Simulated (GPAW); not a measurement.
Input of a GPAW 26.7.0 run:

run.py

```python
from ase import Atoms
from ase.calculators.mixing import SumCalculator
from ase.filters import FrechetCellFilter
from ase.io import write
from ase.optimize import BFGS
from dftd3.ase import DFTD3
from gpaw import GPAW, PW

atoms = Atoms(['Fe', 'O'],
              cell=[[0.0, 2.1554, 2.1554],
                    [2.1554, 0.0, 2.1554],
                    [2.1554, 2.1554, 0.0]],
              scaled_positions=[[0.0, 0.0, 0.0],
                                [0.5, 0.5, 0.5]],
              pbc=True)
atoms.set_initial_magnetic_moments([3.0, 0.0])

calc = GPAW(mode=PW(800),
            xc='revPBE',
            kpts={'size': (11, 11, 11), 'gamma': True},
            occupations={'name': 'fermi-dirac', 'width': 0.05},
            nbands=17,
            convergence={'density': 1e-05, 'forces': 0.0001},
            maxiter=150,
            txt='gpaw.txt')
atoms.calc = SumCalculator([calc, DFTD3(method='revpbe', damping='d3bj')])
opt = BFGS(FrechetCellFilter(atoms), trajectory='relax.traj', logfile='-')
done = opt.run(fmax=0.02, steps=40)
calc.write('gs.gpw')
write('result.traj', atoms)
print('Converged:', done)
print('Cell:', atoms.cell.cellpar().round(4))
print('Volume:', round(atoms.get_volume(), 4))
print(atoms.get_scaled_positions().round(5))
```

Potentials or basis: the program's PAW data sets (release 1.2.1) made for this functional, pw.

Command:

```sh
$ OMP_NUM_THREADS=1 python run.py
```

(1) Predict the site moments.

(2) Estimate the band gap on the k mesh.

(3) What does it give for the relaxed cell?

(4) Predict the net moment.

Answers

(1) Fe +3.55; O +0.24 μB.

(2) none (metal or under the smearing width).

(3) a = 3.041 Å, b = 3.041 Å, c = 3.041 Å, α = 60.00°, β = 60.00°, γ = 60.00°.

(4) 4.00 μB per cell.

Caveat: each step starts from the last one's moments, so a moment once lost doesn't come back; the real-space grid changes only in steps as the cell moves; a cell with one magnetic atom can't hold antiferromagnetic order, which such compounds often take; semilocal functionals often make such compounds metallic where correlation or magnetic order opens a gap, which also shifts bond lengths.

Run time: the revPBE+D3(BJ) cell relaxation behind this (2 atoms in its input) took 56 s of wall time on one thread of Intel Xeon Platinum 8488C (Sapphire Rapids). The host was shared, so the time is rough.
